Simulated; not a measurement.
# As2Pt: a trial structure relaxed, part 2 of 3

Aim: relax As2Pt from this start, structure reported for this formula (Pa-3, No. 205), and see where it ends.

DFT PBE, scalar-relativistic, plane waves, PAW. Earlier steps stand in the parts before.

## 3. A loose first relaxation

input.yaml

```yaml
crystal:
  lattice:
    - [5.9665, 0.0, 0.0]
    - [0.0, 5.9665, 0.0]
    - [0.0, 0.0, 5.9665]
  atoms:
    - { symbol: As, position: [0.383, 0.383, 0.383] }
    - { symbol: As, position: [0.117, 0.617, 0.883] }
    - { symbol: As, position: [0.883, 0.117, 0.617] }
    - { symbol: As, position: [0.617, 0.883, 0.117] }
    - { symbol: As, position: [0.617, 0.617, 0.617] }
    - { symbol: As, position: [0.883, 0.383, 0.117] }
    - { symbol: As, position: [0.117, 0.883, 0.383] }
    - { symbol: As, position: [0.383, 0.117, 0.883] }
    - { symbol: Pt, position: [0.0, 0.0, 0.0] }
    - { symbol: Pt, position: [0.5, 0.0, 0.5] }
    - { symbol: Pt, position: [0.5, 0.5, 0.0] }
    - { symbol: Pt, position: [0.0, 0.5, 0.5] }
basis:
  ecutwfc: 420
kpoints:
  mp_grid: { grid: [4, 4, 4] }
hamiltonian:
  xc: pbe
scf:
  occupations: { method: gaussian, width: 0.1 }
  lower_state_search: "off"
output:
  forces: true
  stress: true
  eigenvalues: true
relax:
  adjacent_minimum: "off"
  f_tol: 0.04
  max_steps: 70
  cell: { stress_tol: 0.4 }
```

Started as:

```sh
> dft run input.yaml --threads 1 --pin off --max-ram 2560MiB --backend cpu --events-out ev --progress --plain --runs-dir out
```

Standard output:

```text
Warning: RAYON_NUM_THREADS=1 ignored (pool sized by the plan → 1); use --threads N
Engine: dft, aarch64-unknown-linux-gnu
[... 4 set-up lines as earlier in the session ...]
  parameter kappa = 0.804
  parameter beta = 0.06672455060314922
  exchange = pbe_x(kappa = kappa, mu = beta*pi^2/3)
  correlation = pbe_c(beta = beta)
Crystal: 12 atoms, lattice volume = 212.402 Å³
Basis set: ecut = 420 eV, 4139 PW (Γ), exchange–correlation on 80×80×80 points (8 copies of the dense FFT grid, shifted against one another)
Bands: 116, of which v1, the nominal top of the filled ones, is band 96 counted from 1 (95 counted from 0)
[... 2 set-up lines as earlier in the session ...]
k-points: 11 of 64
Non-local potential: As, projectors of the file, l = 0: 2, l = 1: 2, l = 2: 3, l = 3: 1
Non-local potential: Pt, projectors of the file, l = 0: 3, l = 1: 2, l = 2: 2, l = 3: 1
PAW form: soft (Blöchl's): semilocal exchange-correlation on the pseudo side does not see the compensation charge
PAW one-centre angular grid: As, 590 points (default); XC on 64 Gauss nodes
PAW one-centre angular grid: Pt, 590 points (default); XC on 64 Gauss nodes
Initial density: superposition of atomic densities (neutral atoms: chi_scale 0, normalization atom), corrected by the library's trained network
Initial wavefunctions: pseudopotential atomic-orbital guess
Functional: x = pbe(κ = 0.804, μ = 0.2195149727645171), c = pbe(β = 0.06672455060314922)
SCF iter   1: F=—  HF=-88947.177768 eV  |F-HF|=—  |Δ(HF+E_count)|=         —  Δρ=4.16e-3  dr2=5.36e-2  ethr=1.77e-3  ⟨swp⟩=5.4  Hψ=4246  notcnv=0  defer=13
preconditioner: auto → Resta (q_TF=auto, 2.683 Å⁻¹)  ε∞=6.4  [insulator: Δε(μ)=0.569 eV  Ē_g=9.840 eV  σ=0.100 eV  W_gap=1.00  n_scr=80 (ndim 8)  ℏωp=22.8 eV  f_vac=0.000  D(μ)=0.00/eV (n_scr^D=0)  ε∞_Penn≈6.4]
SCF iter   2: F=—  HF=-88947.174864 eV  |F-HF|=—  |Δ(HF+E_count)|=   2.90e-3  Δρ=2.05e-3  dr2=1.22e-2  ethr=2.79e-5  ⟨swp⟩=2.0  Hψ=1646  notcnv=0  defer=17
SCF iter   3: F=—  HF=-88947.172999 eV  |F-HF|=—  |Δ(HF+E_count)|=   1.86e-3  Δρ=3.79e-4  dr2=2.88e-4  ethr=6.37e-6  ⟨swp⟩=2.0  Hψ=1513  notcnv=0  defer=17
SCF iter   4: F=—  HF=-88947.172987 eV  |F-HF|=—  |Δ(HF+E_count)|=   1.23e-5  Δρ=8.78e-5  dr2=1.49e-5  ethr=1.50e-7  ⟨swp⟩=2.0  Hψ=2003  notcnv=0  defer=17
SCF iter   5: F=—  HF=-88947.172909 eV  |F-HF|=—  |Δ(HF+E_count)|=   7.74e-5  Δρ=3.98e-5  dr2=3.28e-6  ethr=7.75e-9  ⟨swp⟩=2.0  Hψ=2003  notcnv=0  defer=17
SCF iter   6: F=—  HF=-88947.172910 eV  |F-HF|=—  |Δ(HF+E_count)|=   7.13e-7  Δρ=1.05e-5  dr2=1.89e-7  ethr=1.71e-9  ⟨swp⟩=2.0  Hψ=1563  notcnv=0  defer=17
SCF iter   7: F=-88947.172910 eV  HF=-88947.172910 eV  |F-HF|=2.60e-9  |Δ(HF+E_count)|=   7.83e-8  Δρ=2.66e-6  dr2=1.32e-8  ethr=5.21e-11  ⟨swp⟩=8.3  Hψ=4955  notcnv=0
SCF 1 converged in 7 iterations: F = -88947.172910 eV  dr2 = 1.32e-8
relax step   1: F+E_penalty+E_count = -88947.17291013 eV  Δ(F+E_penalty+E_count) = +0.000e0 eV  max|allowed force component| = 2.712e-2 eV/Å  Δτ_max = 0.0000 Å  P = +6.971 GPa  Ω = 212.402 Å³  (7 SCF iters, dr2 threshold 1.00e-7 eV, accepted)
Crystal: 12 atoms, lattice volume = 227.844 Å³
Basis set: ecut = 420 eV, 4457 PW (Γ), exchange–correlation on 80×80×80 points (8 copies of the dense FFT grid, shifted against one another)
Initial density: handed on by an earlier stage of this run
Initial wavefunctions: those handed on with the density
iter 1 solved again at ethr=1.33e-4 eV; its pass at ethr=3.10e-3 eV (dr2=2.55e-1 eV) is discarded
SCF iter   1: F=—  HF=-88947.359978 eV  |F-HF|=—  |Δ(HF+E_count)|=         —  Δρ=8.63e-3  dr2=2.68e-1  ethr=1.33e-4  ⟨swp⟩=2.2  Hψ=5262  notcnv=0
preconditioner: auto → Resta (q_TF=auto, 2.652 Å⁻¹)  ε∞=6.5  [insulator: Δε(μ)=0.152 eV  Ē_g=9.366 eV  σ=0.100 eV  W_gap=0.71  n_scr=80 (ndim 8)  ℏωp=22.0 eV  f_vac=0.000  D(μ)=1.14/eV (n_scr^D=0)  ε∞_Penn≈6.5]
SCF iter   2: F=—  HF=-88947.324975 eV  |F-HF|=—  |Δ(HF+E_count)|=   3.50e-2  Δρ=4.46e-3  dr2=7.02e-2  ethr=1.33e-4  ⟨swp⟩=1.0  Hψ=1276  notcnv=0
SCF iter   3: F=—  HF=-88947.314390 eV  |F-HF|=—  |Δ(HF+E_count)|=   1.06e-2  Δρ=7.36e-4  dr2=1.33e-3  ethr=3.66e-5  ⟨swp⟩=2.0  Hψ=1475  notcnv=0
SCF iter   4: F=—  HF=-88947.314355 eV  |F-HF|=—  |Δ(HF+E_count)|=   3.56e-5  Δρ=1.68e-4  dr2=6.17e-5  ethr=6.93e-7  ⟨swp⟩=2.1  Hψ=2191  notcnv=0
SCF iter   5: F=—  HF=-88947.314370 eV  |F-HF|=—  |Δ(HF+E_count)|=   1.55e-5  Δρ=9.86e-5  dr2=2.05e-5  ethr=3.21e-8  ⟨swp⟩=2.0  Hψ=2202  notcnv=0
SCF iter   6: F=—  HF=-88947.314377 eV  |F-HF|=—  |Δ(HF+E_count)|=   6.97e-6  Δρ=3.05e-5  dr2=3.04e-6  ethr=1.07e-8  ⟨swp⟩=2.6  Hψ=2231  notcnv=0
SCF iter   7: F=-88947.314377 eV  HF=-88947.314377 eV  |F-HF|=3.47e-8  |Δ(HF+E_count)|=   4.67e-8  Δρ=5.13e-6  dr2=7.09e-8  ethr=6.25e-10  ⟨swp⟩=5.6  Hψ=5138  notcnv=0
SCF 2 converged in 7 iterations: F = -88947.314377 eV  dr2 = 7.09e-8
relax step   2: F+E_penalty+E_count = -88947.31437726 eV  Δ(F+E_penalty+E_count) = -1.415e-1 eV  max|allowed force component| = 8.946e-2 eV/Å  Δτ_max = 0.0156 Å  P = -3.067 GPa  Ω = 227.844 Å³  energy of the carried Pulay correction = -4.275e-3 eV  (7 SCF iters, dr2 threshold 1.20e-6 eV, accepted)
Crystal: 12 atoms, lattice volume = 222.830 Å³
Basis set: ecut = 420 eV, 4385 PW (Γ), exchange–correlation on 80×80×80 points (8 copies of the dense FFT grid, shifted against one another)
iter 1 solved again at ethr=1.39e-5 eV; its pass at ethr=3.10e-3 eV (dr2=2.66e-2 eV) is discarded
SCF iter   1: F=—  HF=-88947.380337 eV  |F-HF|=—  |Δ(HF+E_count)|=         —  Δρ=2.70e-3  dr2=2.42e-2  ethr=1.39e-5  ⟨swp⟩=2.2  Hψ=5236  notcnv=0
preconditioner: auto → Resta (q_TF=auto, 2.661 Å⁻¹)  ε∞=6.5  [insulator: Δε(μ)=0.361 eV  Ē_g=9.477 eV  σ=0.100 eV  W_gap=0.99  n_scr=80 (ndim 8)  ℏωp=22.2 eV  f_vac=0.000  D(μ)=0.07/eV (n_scr^D=0)  ε∞_Penn≈6.5]
SCF iter   2: F=—  HF=-88947.377043 eV  |F-HF|=—  |Δ(HF+E_count)|=   3.29e-3  Δρ=1.38e-3  dr2=6.03e-3  ethr=1.26e-5  ⟨swp⟩=1.0  Hψ=1276  notcnv=0
SCF iter   3: F=—  HF=-88947.376155 eV  |F-HF|=—  |Δ(HF+E_count)|=   8.87e-4  Δρ=2.42e-4  dr2=1.23e-4  ethr=3.14e-6  ⟨swp⟩=2.0  Hψ=1496  notcnv=0
SCF iter   4: F=—  HF=-88947.376176 eV  |F-HF|=—  |Δ(HF+E_count)|=   2.05e-5  Δρ=6.61e-5  dr2=9.73e-6  ethr=6.41e-8  ⟨swp⟩=2.0  Hψ=2156  notcnv=0
SCF iter   5: F=—  HF=-88947.376167 eV  |F-HF|=—  |Δ(HF+E_count)|=   8.89e-6  Δρ=3.25e-5  dr2=2.24e-6  ethr=5.07e-9  ⟨swp⟩=2.0  Hψ=2156  notcnv=0
SCF iter   6: F=-88947.376167 eV  HF=-88947.376168 eV  |F-HF|=4.01e-7  |Δ(HF+E_count)|=   9.07e-7  Δρ=1.29e-5  dr2=5.26e-7  ethr=6.25e-10  ⟨swp⟩=5.7  Hψ=4936  notcnv=0
SCF 3 converged in 6 iterations: F = -88947.376167 eV  dr2 = 5.26e-7
relax step   3: F+E_penalty+E_count = -88947.37616737 eV  Δ(F+E_penalty+E_count) = -6.179e-2 eV  max|allowed force component| = 4.733e-3 eV/Å  Δτ_max = 0.0096 Å  P = -0.312 GPa  Ω = 222.830 Å³  energy of the carried Pulay correction = -2.920e-3 eV  (6 SCF iters, dr2 threshold 1.20e-6 eV, accepted)
Basis set: ecut = 420 eV, 4385 PW (Γ), exchange–correlation on 90×90×90 points (8 copies of the dense FFT grid, shifted against one another)
Initial wavefunctions: pseudopotential atomic-orbital guess (no wavefunctions were taken with the density)
iter 1 solved again at ethr=5.15e-8 eV; its pass at ethr=3.10e-3 eV (dr2=9.89e-5 eV) is discarded
SCF iter   1: F=—  HF=-88947.379198 eV  |F-HF|=—  |Δ(HF+E_count)|=         —  Δρ=9.90e-5  dr2=2.89e-6  ethr=5.15e-8  ⟨swp⟩=3.0  Hψ=7261  notcnv=0
preconditioner: auto → Resta (q_TF=auto, 2.661 Å⁻¹)  ε∞=6.5  [insulator: Δε(μ)=0.327 eV  Ē_g=9.489 eV  σ=0.100 eV  W_gap=0.98  n_scr=80 (ndim 8)  ℏωp=22.2 eV  f_vac=0.000  D(μ)=0.13/eV (n_scr^D=0)  ε∞_Penn≈6.5]
SCF iter   2: F=—  HF=-88947.379099 eV  |F-HF|=—  |Δ(HF+E_count)|=   9.88e-5  Δρ=5.23e-5  dr2=9.98e-7  ethr=1.50e-9  ⟨swp⟩=2.1  Hψ=2290  notcnv=0
SCF iter   3: F=—  HF=-88947.379110 eV  |F-HF|=—  |Δ(HF+E_count)|=   1.15e-5  Δρ=1.28e-5  dr2=8.44e-8  ethr=5.20e-10  ⟨swp⟩=2.9  Hψ=2220  notcnv=0
iter 4 did not close the SCF: its close was put off for the readings that it lacked (scf_convergence_deferred on its scf_iter line)
SCF iter   4: F=-88947.379111 eV  HF=-88947.379111 eV  |F-HF|=7.25e-9  |Δ(HF+E_count)|=   5.84e-7  Δρ=1.98e-6  dr2=4.44e-9  ethr=4.39e-11  ⟨swp⟩=2.0  Hψ=2332  notcnv=0
iter 5 did not close the SCF: its close was put off for the readings that it lacked (scf_convergence_deferred on its scf_iter line)
SCF iter   5: F=-88947.379111 eV  HF=-88947.379111 eV  |F-HF|=7.28e-11  |Δ(HF+E_count)|=   7.90e-9  Δρ=3.39e-7  dr2=3.52e-10  ethr=2.31e-12  ⟨swp⟩=2.0  Hψ=2156  notcnv=0
SCF iter   6: F=-88947.379111 eV  HF=-88947.379111 eV  |F-HF|=1.46e-11  |Δ(HF+E_count)|=  1.46e-10  Δρ=1.04e-7  dr2=2.72e-11  ethr=1.00e-12  ⟨swp⟩=2.0  Hψ=3007  notcnv=0
SCF 4 converged in 6 iterations: F = -88947.379111 eV  dr2 = 2.72e-11
relax step   4: F+E_penalty+E_count = -88947.37911108 eV  Δ(F+E_penalty+E_count) = -2.944e-3 eV  max|allowed force component| = 4.734e-3 eV/Å  Δτ_max = 0.0000 Å  P = -0.312 GPa  Ω = 222.830 Å³  stress off target by 3.12e-1 GPa  SCF on the basis re-selected at this cell (its energy is not comparable with the rows above)  (6 SCF iters)
basis re-selected at this cell: Δ(F+E_penalty+E_count) = -2.944e-3 eV, ΔP = +0.000 GPa vs the last step (what re-selecting the basis moved, of the pressure what is left beyond the Pulay correction that the steps carried, after the strain that the cell walked since its last selection, with what the two solves' SCF thresholds leave and, on support functions, any second-order correction that the steps lacked; it is no measure of the basis error at this ecutwfc). The dense FFT grid was sized anew with the basis: this SCF ran on 45×45×45 points, the steps before it on 40×40×40, so part of this shift can come from that change (see relax.cell in the input reference). This SCF's stress stands 3.12e-1 GPa from its target on what of the cell is left free (relax.cell.stress_tol is 4.00e-1 GPa) and its largest allowed force component is 4.73e-3 eV/Å (relax.f_tol is 4.00e-2 eV/Å): within both
SCF converged after 6 iterations
Free energy (F): -88947.379111 eV
Harris-Foulkes:  -88947.379111 eV  (|F-HF|=1.46e-11)
Internal energy: -88947.378480 eV  (E = F + TS)
E sigma→0 (E₀):  -88947.378796 eV
Entropy (-TS):   -0.000631 eV (-0.053 meV/atom)
Fermi energy:    14.292220 eV
--- Per-component energies (eV) ---
  E_band       = -2582.362498
  E_kinetic    = 3372.708348
  E_local      = -19922.608665  (includes V_loc(G=0)·N_el)
  E_nonlocal   = -4568.413962
  E_hartree    = 9846.037668
  E_xc         = -1684.050549
  E_vxc        = -1850.291437  (∫ρ·V_xc dr)
  E_paw        = -52501.388165  (= ΣΔE_a)
  E_vpaw       = 694.167199  (= ΣTr[D̂ρ^β])
  E_aug_tail   = 0.000806  (compensation charges beyond the density's cutoff)
  E_ewald      = -23489.663962
  E_smearing   = -0.000631  (= −TS)
  E_closure    = 0.000000  (closes the sum)
  Σ components = -88947.379111   (vs F -88947.379111, Δ=0.00e0)
--- Forces (eV/Å), atoms counted from 1 ---
  atom   1  As    -0.00473433    -0.00473433    -0.00473433
  atom   2  As     0.00473433     0.00473433    -0.00473433
  atom   3  As    -0.00473433     0.00473433     0.00473433
  atom   4  As     0.00473433    -0.00473433     0.00473433
  atom   5  As     0.00473433     0.00473433     0.00473433
  atom   6  As    -0.00473433    -0.00473433     0.00473433
  atom   7  As     0.00473433    -0.00473433    -0.00473433
  atom   8  As    -0.00473433     0.00473433    -0.00473433
  atom   9  Pt    -0.00000000    -0.00000000     0.00000000
  atom  10  Pt     0.00000000     0.00000000     0.00000000
  atom  11  Pt    -0.00000000     0.00000000     0.00000000
  atom  12  Pt     0.00000000    -0.00000000    -0.00000000
  max |Σ_I F_I| component: 2.60e-18 eV/Å
--- Stress (GPa, compression-positive) ---
       -0.312145       0.000000       0.000000
        0.000000      -0.312145       0.000000
        0.000000       0.000000      -0.312145
  P = ⅓ Tr σ = -0.3121 GPa (-3.121 kbar)
--- Band table (eV; the first three rows and the last of 11) ---
  k-point 0: bands = ["-84.6798", "-84.6798", "-84.6798", "-84.6798", "-38.9274", "-38.9274", "-38.9274", "-38.9264", "-38.9264", "-38.9261", "-38.9261", "-38.9261", "-38.7988", "-38.7985", "-38.7985", "-38.7985", "-21.4696", "-21.4696", "-21.4696", "-21.4670", "-21.4093", "-21.4093", "-21.4093", "-21.4062", "-21.4062", "-21.4049", "-21.4049", "-21.4049", "-21.3698", "-21.3698", "-21.3686", "-21.3686", "-21.3686", "-21.3666", "-21.3666", "-21.3666", "-21.3568", "-21.3568", "-21.3568", "-21.3541", "-21.3541", "-21.3541", "-21.3512", "-21.3511", "-21.3511", "-21.3498", "-21.3498", "-21.3498", "-21.3484", "-21.3484", "-21.3484", "-21.3484", "-21.3484", "-21.3463", "-21.3463", "-21.3463", "0.3947", "2.2945", "2.2945", "2.2945", "4.4342", "4.4342", "4.4342", "5.6688", "8.2216", "8.2216", "8.2216", "8.9798", "8.9798", "8.9798", "9.3382", "9.3382", "9.7559", "9.7559", "9.7559", "10.2348", "10.2348", "10.2348", "10.7466", "10.7466", "10.7466", "11.0244", "11.0244", "11.0594", "11.0594", "11.0783", "11.1758", "11.1758", "11.1758", "11.8990", "11.9381", "11.9381", "11.9381", "13.4070", "13.4070", "13.4070", "14.9143", "14.9143", "14.9143", "16.0626", "18.2119", "18.2119", "18.2119", "18.7944", "18.7944", "18.7944", "19.3733", "19.3733", "19.8435", "21.0797", "21.0797", "21.0797", "22.5410", "22.5410", "22.5410", "22.6867"]
  k-point 1: bands = ["-84.6798", "-84.6798", "-84.6798", "-84.6798", "-38.9272", "-38.9272", "-38.9272", "-38.9266", "-38.9264", "-38.9263", "-38.9263", "-38.9262", "-38.7987", "-38.7985", "-38.7985", "-38.7985", "-21.4694", "-21.4693", "-21.4690", "-21.4672", "-21.4091", "-21.4090", "-21.4089", "-21.4068", "-21.4062", "-21.4055", "-21.4054", "-21.4052", "-21.3695", "-21.3690", "-21.3686", "-21.3684", "-21.3681", "-21.3668", "-21.3667", "-21.3666", "-21.3564", "-21.3562", "-21.3561", "-21.3543", "-21.3542", "-21.3536", "-21.3523", "-21.3510", "-21.3505", "-21.3501", "-21.3500", "-21.3494", "-21.3491", "-21.3488", "-21.3484", "-21.3482", "-21.3482", "-21.3473", "-21.3468", "-21.3465", "0.6191", "1.9602", "2.3953", "2.4040", "4.3413", "4.4147", "4.4186", "5.1913", "8.2353", "8.3724", "8.5315", "8.7064", "9.0788", "9.1374", "9.2690", "9.3255", "9.3552", "9.4392", "9.5154", "10.0339", "10.1592", "10.5780", "10.6482", "10.7766", "10.8147", "10.8345", "10.9220", "11.0670", "11.1791", "11.2819", "11.3043", "11.4351", "11.6224", "11.7986", "12.1139", "12.2415", "12.7264", "13.1945", "13.4018", "14.1220", "15.0716", "15.0932", "15.1356", "16.3839", "17.2665", "17.7972", "18.0581", "18.1235", "18.3193", "18.5945", "18.8760", "19.2033", "20.2461", "20.7386", "20.7605", "21.2020", "21.5505", "22.0179", "22.3786", "22.5718"]
  k-point 2: bands = ["-84.6798", "-84.6798", "-84.6798", "-84.6798", "-38.9271", "-38.9271", "-38.9269", "-38.9269", "-38.9264", "-38.9264", "-38.9263", "-38.9263", "-38.7986", "-38.7986", "-38.7985", "-38.7985", "-21.4692", "-21.4692", "-21.4679", "-21.4679", "-21.4085", "-21.4085", "-21.4080", "-21.4080", "-21.4062", "-21.4062", "-21.4059", "-21.4059", "-21.3688", "-21.3688", "-21.3679", "-21.3679", "-21.3676", "-21.3676", "-21.3666", "-21.3666", "-21.3553", "-21.3553", "-21.3546", "-21.3546", "-21.3544", "-21.3544", "-21.3521", "-21.3521", "-21.3502", "-21.3502", "-21.3498", "-21.3498", "-21.3494", "-21.3494", "-21.3485", "-21.3485", "-21.3480", "-21.3480", "-21.3470", "-21.3470", "1.2287", "1.2287", "2.5208", "2.5208", "4.3574", "4.3574", "4.5692", "4.5692", "8.2069", "8.2069", "8.6559", "8.6559", "8.8042", "8.8042", "9.3614", "9.3614", "9.4497", "9.4497", "10.1792", "10.1792", "10.2964", "10.2964", "10.3604", "10.3604", "10.9210", "10.9210", "11.0006", "11.0006", "11.2366", "11.2366", "11.2940", "11.2940", "12.3392", "12.3392", "12.4974", "12.4974", "13.1516", "13.1516", "13.5018", "13.5018", "15.7830", "15.7830", "15.8987", "15.8987", "16.9316", "16.9316", "17.9028", "17.9028", "18.0772", "18.0772", "18.8433", "18.8433", "19.9494", "19.9494", "20.8620", "20.8620", "21.0916", "21.0916", "22.5350", "22.5350"]
  k-point 10: bands = ["-84.6798", "-84.6798", "-84.6798", "-84.6798", "-38.9273", "-38.9273", "-38.9273", "-38.9273", "-38.9261", "-38.9261", "-38.9261", "-38.9261", "-38.7985", "-38.7985", "-38.7985", "-38.7985", "-21.4677", "-21.4677", "-21.4677", "-21.4677", "-21.4098", "-21.4098", "-21.4098", "-21.4098", "-21.4054", "-21.4054", "-21.4054", "-21.4054", "-21.3675", "-21.3675", "-21.3675", "-21.3675", "-21.3668", "-21.3668", "-21.3668", "-21.3668", "-21.3529", "-21.3529", "-21.3529", "-21.3529", "-21.3524", "-21.3524", "-21.3524", "-21.3524", "-21.3521", "-21.3521", "-21.3521", "-21.3521", "-21.3497", "-21.3497", "-21.3497", "-21.3497", "-21.3487", "-21.3487", "-21.3487", "-21.3487", "2.3093", "2.3093", "2.3093", "2.3093", "3.5512", "3.5512", "3.5512", "3.5512", "8.0414", "8.0414", "8.0414", "8.0414", "8.9791", "8.9791", "8.9791", "8.9791", "10.7229", "10.7229", "10.7229", "10.7229", "10.8340", "10.8340", "10.8340", "10.8340", "11.1380", "11.1380", "11.1380", "11.1380", "11.1498", "11.1498", "11.1498", "11.1498", "13.3243", "13.3243", "13.3243", "13.3243", "13.6692", "13.6692", "13.6692", "13.6692", "14.4491", "14.4491", "14.4491", "14.4491", "17.1614", "17.1614", "17.1614", "17.1614", "18.2416", "18.2416", "18.2416", "18.2416", "20.8545", "20.8545", "20.8545", "20.8545", "21.1915", "21.1915", "21.1915", "21.1915"]
--- Relaxed structure (3 steps of the walk, 3 accepted, 1 SCFs on fresh bases) ---
  F+E_penalty+E_count = -88947.37911108 eV   max|allowed force component| = 4.734e-3 eV/Å   (the final SCF, on the basis selected at the relaxed cell)
  cell:  # Å, volume = 222.8299 Å³
    - [6.0625842914445665, 0.0, -5.135813185032629e-34]
    - [0.0, 6.0625842914445665, 0.0]
    - [-5.135813185032629e-34, 0.0, 6.0625842914445665]
  atoms:
    - { symbol: As, position: [0.3835721225389563, 0.3835721225389563, 0.3835721225389563] }
    - { symbol: As, position: [0.11642787746104365, 0.6164278774610437, 0.8835721225389563] }
    - { symbol: As, position: [0.8835721225389563, 0.11642787746104365, 0.6164278774610437] }
    - { symbol: As, position: [0.6164278774610437, 0.8835721225389563, 0.11642787746104365] }
    - { symbol: As, position: [0.6164278774610437, 0.6164278774610437, 0.6164278774610437] }
    - { symbol: As, position: [0.8835721225389563, 0.3835721225389563, 0.11642787746104365] }
    - { symbol: As, position: [0.11642787746104365, 0.8835721225389563, 0.3835721225389563] }
    - { symbol: As, position: [0.3835721225389563, 0.11642787746104365, 0.8835721225389563] }
    - { symbol: Pt, position: [4.8457316572440726e-20, -1.2114329143110112e-20, -1.2114329143110124e-20] }
    - { symbol: Pt, position: [0.5, -1.2114329143109834e-20, 0.5] }
    - { symbol: Pt, position: [0.5, 0.5, -1.2114329143110201e-20] }
    - { symbol: Pt, position: [4.8457316572439884e-20, 0.5, 0.5] }
```

It took 81 s on 1 thread of Arm Neoverse V1, shared host; peak memory 0.59 GiB.

Step by step:

| step | energy from step 1 (eV/cell) | largest force component (eV/Å) | pressure (GPa) | volume (Å³) |
| --- | --- | --- | --- | --- |
| 1 | 0.0000 | 0.0271 | 6.97 | 212.40 |
| 2 | -0.1415 | 0.0895 | -3.07 | 227.84 |
| 3 | -0.2033 | 0.0047 | -0.31 | 222.83 |
| 4 | -0.2062 | 0.0047 | -0.31 | 222.83 |

Step 1 is the start. Step 4 repeats the geometry before it on a plane-wave basis chosen anew for that cell, so its energy need not be comparable with the rows above.

|  | before | after | change |
| --- | --- | --- | --- |
| a (Å) | 5.966 | 6.063 | +1.6 % |
| b (Å) | 5.966 | 6.063 | +1.6 % |
| c (Å) | 5.966 | 6.063 | +1.6 % |
| volume (Å³/atom) | 17.70 | 18.57 | +4.9 % |
| shortest distance (Å) | 2.418 | 2.445 | +1.1 % |
| space group (0.01 Å) | Pa-3 | Pa-3 | same |

The run keeps the 24 symmetry operations of the start, so it could not have lowered the symmetry.

[end of part 2 of 3]
